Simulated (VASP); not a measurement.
Here is a VASP 6.6.1 calculation.

INCAR

```
SYSTEM = HfS2
PREC = Accurate ; ENCUT = 600
EDIFF = 1E-6 ; ISMEAR = -1
SIGMA = 0.05 ; LREAL = .FALSE.
LASPH = .TRUE. ; NELM = 60
ALGO = Normal ; ISIF = 2
LWAVE = .FALSE. ; LCHARG = .FALSE.
LMAXMIX = 4 ; GGA = PE
NBANDS = 19
```

KPOINTS

```
Automatic mesh
0
G
  8 8 5
  0 0 0
```

Contents of POSCAR:

```
HfS2
1.0
    3.6396641800      0.0000000000      0.0000000000
   -1.8198320900      3.1520416411      0.0000000000
    0.0000000000      0.0000000000      6.0555624700
Hf S
1 2
Direct
    0.0000000000      0.0000000000      0.0000000000
    0.3333333333      0.6666666667      0.2360479500
    0.6666666667      0.3333333333      0.7639520500
```

KPOINTS_OPT

```
path GMKGALHA,LM,KH
15
line-mode
reciprocal
 0.0000000000  0.0000000000  0.0000000000  G
 0.5000000000  0.0000000000  0.0000000000  M

 0.5000000000  0.0000000000  0.0000000000  M
 0.3333333333  0.3333333333  0.0000000000  K

 0.3333333333  0.3333333333  0.0000000000  K
 0.0000000000  0.0000000000  0.0000000000  G

 0.0000000000  0.0000000000  0.0000000000  G
 0.0000000000  0.0000000000  0.5000000000  A

 0.0000000000  0.0000000000  0.5000000000  A
 0.5000000000  0.0000000000  0.5000000000  L

 0.5000000000  0.0000000000  0.5000000000  L
 0.3333333333  0.3333333333  0.5000000000  H

 0.3333333333  0.3333333333  0.5000000000  H
 0.0000000000  0.0000000000  0.5000000000  A

 0.5000000000  0.0000000000  0.5000000000  L
 0.5000000000  0.0000000000  0.0000000000  M

 0.3333333333  0.3333333333  0.0000000000  K
 0.3333333333  0.3333333333  0.5000000000  H
```

Potentials or basis: VASP PAW PBE potentials, release 64 (Hf_sv_GW, S_GW).

The run is started by

```console
$ cat potpaw_PBE.64/Hf_sv_GW/POTCAR potpaw_PBE.64/S_GW/POTCAR > POTCAR
$ mpirun -np 1 vasp_std > vasp.out
```

**Question.** Estimate the largest force.

**Answer.** 0.212 eV/Å.

**Question.** Predict the band gap along the path.

**Answer.** 1.18 eV, indirect (least direct gap 1.98 eV).

**Question.** What does it give for the band gap on the k mesh?

**Answer.** 1.21 eV, indirect (least direct gap 1.92 eV).

**Question.** What does it give for the pressure?

**Answer.** 1.8 GPa.

Forces on the atoms (eV/Å):
```
Hf   0.000  0.000  0.000
S    0.000  0.000  0.212
S    0.000  0.000 -0.212
```

Caveat: spin-orbit coupling is left out, which moves the levels of the heavy elements; this functional lacks dispersion, which binds the layers, so the pressure and a relaxed spacing across them are unreliable.

**Measured values to compare with.**

From “Stress-Tuned Optical Transitions in Layered 1T-MX2 (M= Hf, Zr, Sn; X= S, Se) Crystals”, 2022, arxiv:2210.12074, for a bulk crystal of HfS2: band gap 1.96 eV (indirect).

Against the measured gap of HfS2, 1.96 eV (indirect; quoted in “Stress-Tuned Optical Transitions in Layered 1T-MX2 (M= Hf, Zr, Sn; X= S, Se) Crystals”, 2022, arxiv:2210.12074), the calculated 1.18 eV is off by -0.78 eV. Spin-orbit coupling on Hf is left out. The value is that of PBE, without temperature or zero-point motion. Semilocal functionals fall short of measured gaps as a rule. The cell is a database's relaxed one, not the measured one, which moves gaps too.

Cost: the PBE band structure behind this (3 atoms in its input) took 2.1 min of wall time on one MPI rank of Intel Xeon Platinum 8375C (Ice Lake). The host was shared with other jobs.
